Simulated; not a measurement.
Here is a calculation.

Contents of input.yaml:

```yaml
crystal:
  lattice:
    - [1.7487, 1.0096124157, 6.827]
    - [-1.7487, 1.0096124157, 6.827]
    - [0.0, -2.0192248315, 6.827]
  atoms:
    - { symbol: Ag, position: [0.844, 0.844, 0.844] }
    - { symbol: Cr, position: [0.0, 0.0, 0.0], spin: 3.0 }
    - { symbol: S, position: [0.2659, 0.2659, 0.2659] }
    - { symbol: S, position: [0.7287, 0.7287, 0.7287] }
hamiltonian:
  xc: pbe
  pseudopotentials: { kind: paw }
magnetization:
  spin_polarized: true
kpoints:
  mp_grid: { grid: [9, 9, 9] }
scf:
  occupations: { method: gaussian, width: 0.01 }
output:
  eigenvalues: true
dielectric:
  method: response
```

Potentials or basis: built-in PAW.

Run with:

```bash
$ dft run input.yaml --threads 2 --pin off --max-ram 5120MiB --backend cpu --events-out ev --progress --plain --runs-dir out
```

Question: Estimate the electronic dielectric tensor (diagonal).

Answer: 12.83, 12.83, 13.31.

Question: Estimate the Born charges (mean of the diagonal).

Answer: Ag +1.09; Cr +2.49; S -2.27, -1.31 e.

Question: What does it give for the band gap on the k mesh?

Answer: 0.75 eV, indirect (least direct gap 0.90 eV).

Electronic dielectric tensor:
```
12.83  0.00  0.00
 0.00 12.83  0.00
 0.00  0.00 13.31
```

Caveat: odd divisions of the mesh miss points on the zone boundary, where band edges often lie, so the gap on the mesh can be too wide; a cell with one magnetic atom can't hold antiferromagnetic order, which such compounds often take. A hybrid or GW would open this gap; PBE tends to underestimate it.

The run behind this (4 atoms in its input) needed 15 min (wall time) on 2 threads of Intel Xeon at 2.5 GHz (Skylake/Cascade Lake), with a peak memory of 2.9 GiB. The host was shared, and the program was a development build.
